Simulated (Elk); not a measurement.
**MnS: near-edge spectrum at the S L2,3 edge**

```yaml
crystal:
  lattice:
    - [0.00000, 2.80000, 2.80000]
    - [2.80000, 0.00000, 2.80000]
    - [2.80000, 2.80000, 0.00000]
  atoms:
    - { symbol: Mn, position: [0.00000, 0.00000, 0.00000] }
    - { symbol: S, position: [0.75000, 0.75000, 0.75000] }
```

Atoms are numbered in the order listed.

The cell is COD entry 9008854, as deposited and not checked against the literature; nothing was relaxed.

Runs of this kind can end on a higher state of the open shell or of the magnetic order, so this needn't be the ground state of the method.

All numbers below come from DFT, PBE, all-electron APW+lo, Dirac cores, scalar-relativistic bands with second-variational spin-orbit coupling in Elk 11.2.3 with local patches.

Sampling and basis: a Γ-centred 9×9×9 k mesh, Fermi–Dirac smearing of 0.272 eV, R·Kmax = 8 on the mean sphere radius, lmax = 10, spin-polarised from start moments Mn1 up, magnetisation along z, ending with a spin moment of 4.60 μB in the cell; Elk's stock basis has no local orbital for empty d or f shells, so empty levels can lie too high; no run of a second program bears this one out, and levels, gaps and moments can depend on Elk's basis and start; second-variational spin–orbit splittings of p shells run somewhat low.

The S 2p shell is put among the bands by a local orbital, and Im ε is summed over dipole transitions between independent particles: no core hole and no many-body shifts, Lorentzian width 0.27 eV, then smoothed by a Gaussian of σ = 0.45 eV. The mean is that of the xx, yy and zz components. Energies count from the threshold (the core level to the lowest empty state), 150 eV on the Kohn–Sham scale; measured edges lie higher. Transitions from the deeper spin–orbit partner start 1.3 eV higher, and overlap the range shown. Heights depend on the basis, and the smearing of the occupations adds weight just under the threshold. Peak positions grow less certain, by 1 to 2 eV, past some 12 eV over an onset, and fine ripples come from the finite k mesh.

**Question.** Where do the distinct peaks (prominence of 5 units or more within the range shown) of the orientation-averaged spectrum lie (height, with the largest as 100)?

**Answer.** 6.9 eV (73), 14.4 eV (100).

**Question.** Tabulate the spectrum, scaled to 100 at the maximum of the mean.

**Answer.** 
| E − threshold (eV) | mean |
| --- | --- |
| -1.5 | 3 |
| -0.8 | 4 |
| -0.1 | 7 |
| 0.6 | 14 |
| 1.3 | 18 |
| 2.1 | 21 |
| 2.8 | 26 |
| 3.5 | 35 |
| 4.2 | 46 |
| 4.9 | 55 |
| 5.6 | 61 |
| 6.3 | 68 |
| 7.0 | 73 |
| 7.8 | 73 |
| 8.5 | 65 |
| 9.2 | 57 |
| 9.9 | 53 |
| 10.6 | 55 |
| 11.3 | 61 |
| 12.0 | 73 |
| 12.7 | 87 |
| 13.4 | 93 |
| 14.2 | 99 |
| 14.9 | 96 |
| 15.6 | 86 |
| 16.3 | 78 |
| 17.0 | 73 |
| 17.7 | 71 |

Time and hardware: the Elk run behind this (2 atoms in its input) took 19 min (wall time) on one thread (processor not recorded).
